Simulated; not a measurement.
**Convergence of Mo₂N with the k-point mesh**

Computed with DFT PBEsol, scalar-relativistic, plane waves, PAW.

```xyz
3
Lattice="1.4408 0.8318 5.0021 -1.4408 0.8318 5.0021 0.0000 -1.6637 5.0021" Properties=species:S:1:pos:R:3 pbc="T T T"
Mo    0.0000    0.0000    3.6449
Mo    0.0000    0.0000   11.3614
N     0.0000    0.0000    0.0000
```

| Property | Result |
| --- | --- |
| plane-wave cutoff | 420 eV |
| occupation rule | Gaussian smearing, 0.1 eV |
| spin treatment | unpolarised |

The atoms are held and the k-point mesh is swept. Energies are extrapolated to zero smearing and count from the reference run, 24×24×24. The cell isn't necessarily relaxed at this level. The meshes are Γ-centred. Pressure is positive in compression.

Times are rough; the reference took 28 s on 1 thread of Intel(R) Xeon(R) Platinum 8488C (Sapphire Rapids), with other jobs on the host, peak memory 1 GiB.

Q: One run gave ΔE = -6.24 meV/atom and P = -7.14 GPa. Which k-point mesh did it use, of 1×1×1, 3×3×3, 6×6×6, 12×12×12, 18×18×18?

A: 6×6×6. All runs:

| mesh | ΔE (meV/atom) | P (GPa) | largest change of a force component (eV/Å) | irreducible points | wall time (s) |
| --- | --- | --- | --- | --- | --- |
| 1×1×1 | 2060 | 57.52 | 7.911 | 1 | 0.41 |
| 3×3×3 | 219 | -1.46 | 0.967 | 6 | 0.53 |
| 6×6×6 | -6.24 | -7.14 | 0.076 | 32 | 1 |
| 12×12×12 | 0.14 | -6.99 | 0.021 | 189 | 4.1 |
| 18×18×18 | 0.34 | -6.99 | 0.003 | 580 | 16 |
| 24×24×24 | 0.00 | -6.99 | 0.000 | 1313 | 28 |

1 further run of this set didn't finish or converge.